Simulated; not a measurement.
Runs of the program on TlCl. The structure is cubic, space group Pm-3m (No. 221). Conventional cell: a = 3.834 Å, b = 3.834 Å, c = 3.834 Å, α = 90.00°, β = 90.00°, γ = 90.00°. Around Tl (site symmetry m-3m) lie 8 Cl at 3.32 Å. Cl (site symmetry m-3m) has 8 Tl at 3.32 Å as nearest neighbours.

```tsv
task	level	k mesh	points for each segment of the path	mesh quality	gap on the mesh (eV)	pressure (GPa)	V0 of scaled cells (Å³/atom)	B0 (GPa)
equation of state	PBE0	4 × 4 × 4	-	coarse	-	-	29.20	(b)
band structure	HSE06	6 × 6 × 6	4	not flagged	2.83	1.0	-	-
equation of state	HSE06	4 × 4 × 4	-	coarse	-	-	29.36	23
band structure	PBE0	6 × 6 × 6	4	not flagged	(c)	(a)	-	-
```

Alike in all rows: potentials or basis built-in PAW; no spin polarisation; cell as given; cutoff (eV) 420; smearing fermi-dirac 0.05 eV.

Task: Fill in the values left out.

Result: (a) 0.8; (b) 24; (c) 3.48.

Caveats: some runs use coarse meshes; the PAW data sets were made with another functional, which shifts forces and pressure a little (some runs); spin-orbit coupling is left out, which as a rule narrows the gap of such compounds by several tenths of an eV (some runs); the PAW data sets come from PBE, with cores solved anew for the run's functional, which leaves a small shift of forces and pressure (some runs); the thresholds are loose for stress (some runs).

A k mesh can miss the band edges, and the runs leave out spin-orbit coupling on Tl.

Wall time of the runs with 2 atoms in the input: HSE06 band structure, 38 s on one NVIDIA H100 GPU, with 2 threads; PBE0 equation of state, 39 s on 2 threads; PBE0 band structure, 56 s on one NVIDIA H100 GPU, with 2 threads; HSE06 equation of state, 83 s on 2 threads. They ran on 2 threads of AMD EPYC 7R13 (Zen 3), plus one NVIDIA H100 GPU for 2 of the runs. Each time covers all that its run computed. The hosts were shared with other jobs. The program was a development build.
